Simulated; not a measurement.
Runs of the program on InAs. The structure is cubic, space group F-43m (No. 216). Conventional cell: a = 6.036 Å, b = 6.036 Å, c = 6.036 Å, α = 90.00°, β = 90.00°, γ = 90.00°. In (site symmetry -43m) has 4 As at 2.61 Å as nearest neighbours. Around As (site symmetry -43m) lie 4 In at 2.61 Å.

| level | potentials or basis | cutoff (eV) | basis error allowed | gap on the mesh (eV) | pressure (GPa) |
| --- | --- | --- | --- | --- | --- |
| PBEsol | all-electron LAPW, non-relativistic | 283 | 0.001 eV/atom | (a) | 2.8 |
| PBEsol | all-electron LAPW, inner shells corrected to Dirac's equation | 283 | 0.001 eV/atom | - | 1.5 |
| PBEsol | all-electron LAPW, scalar-relativistic | 283 | 0.001 eV/atom | - | 1.5 |
| PBEsol | all-electron PAW datasets made for the crystal | 240 | - | - | 1.5 |
| r2SCAN | all-electron LAPW, scalar-relativistic | 283 | 0.001 eV/atom | 0.28 | 2.3 |

Alike in all rows: task band structure; no spin polarisation; cell as given; k mesh 8 × 8 × 8; smearing fermi-dirac 0.05 eV.

Problem. Fill in the values left out.

Solution. (a) 0.59.

Caveats: spin-orbit coupling is left out, which moves the levels of the heavy elements; relativity is left out, which matters for the heavier elements (some runs).

A k mesh can miss the band edges, and the runs leave out spin-orbit coupling on As, In.

The runs don't all hold the same shells in valence.

Wall times with 2 atoms in the input: PBEsol band structure (4 runs), 11 to 13 s each on one thread of Intel Xeon 6975P-C (Granite Rapids); r2SCAN band structure, 50 s on one thread of Arm Neoverse N1. The times give a sense of scale, and aren't a controlled comparison. The hosts were shared, and the program was a development build.
